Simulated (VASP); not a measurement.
The system is LaRu2.

```
La Ru
1.0
     0.00000    3.85500    3.85500
     3.85500    0.00000    3.85500
     3.85500    3.85500    0.00000
La Ru
2 4
Direct
  0.75000 0.75000 0.75000
  0.50000 0.50000 0.50000
  0.12500 0.62500 0.12500
  0.12500 0.12500 0.62500
  0.62500 0.12500 0.12500
  0.12500 0.12500 0.12500
```

- Program: VASP 6.6.1
- Task: relaxation of cell and atoms
- Functional: PBE
- Dispersion: D3(BJ)
- Potentials or basis: VASP PAW PBE potentials, release 64 (La, Ru_pv)
- Cutoff: 600 eV
- k mesh: 6 × 6 × 6
- Occupations: fermi-dirac, width 0.05 eV
- Spin: no spin polarisation

At the start: pressure -4.7 GPa; volume 19.10 Å³/atom.

Problem. Where does the relaxation end?

Solution. Over 3 steps the energy falls by 9.1 meV/atom and the volume is 18.50 Å³/atom (-3.1 %); space group Fd-3m (No. 227, to 0.05 Å).

The path:
| step | energy change (eV) | largest force (eV/Å) | pressure (GPa) | volume (Å³) |
| --- | --- | --- | --- | --- |
| 1 | 0.0000 | 0.0000 | -4.68 | 114.58 |
| 2 | 0.0846 | 0.0000 | 8.66 | 105.57 |
| 3 | -0.0546 | 0.0000 | -0.07 | 111.00 |

Final structure:
```
La Ru
1.0
     0.00000    3.81445    3.81445
     3.81445    0.00000    3.81445
     3.81445    3.81445    0.00000
La Ru
2 4
Direct
  0.75000 0.75000 0.75000
  0.50000 0.50000 0.50000
  0.12500 0.62500 0.12500
  0.12500 0.12500 0.62500
  0.62500 0.12500 0.12500
  0.12500 0.12500 0.12500
```

Caveat: pairwise dispersion overbinds metals, which lowers pressure and volume.

Timing: the PBE+D3(BJ) cell relaxation behind this (6 atoms in its input) took 6.3 min (wall time) on one MPI rank of AMD EPYC 9R45 (Zen 5). Launch command: `mpirun -np 1 vasp_std > vasp.out`. The host was shared with other jobs.
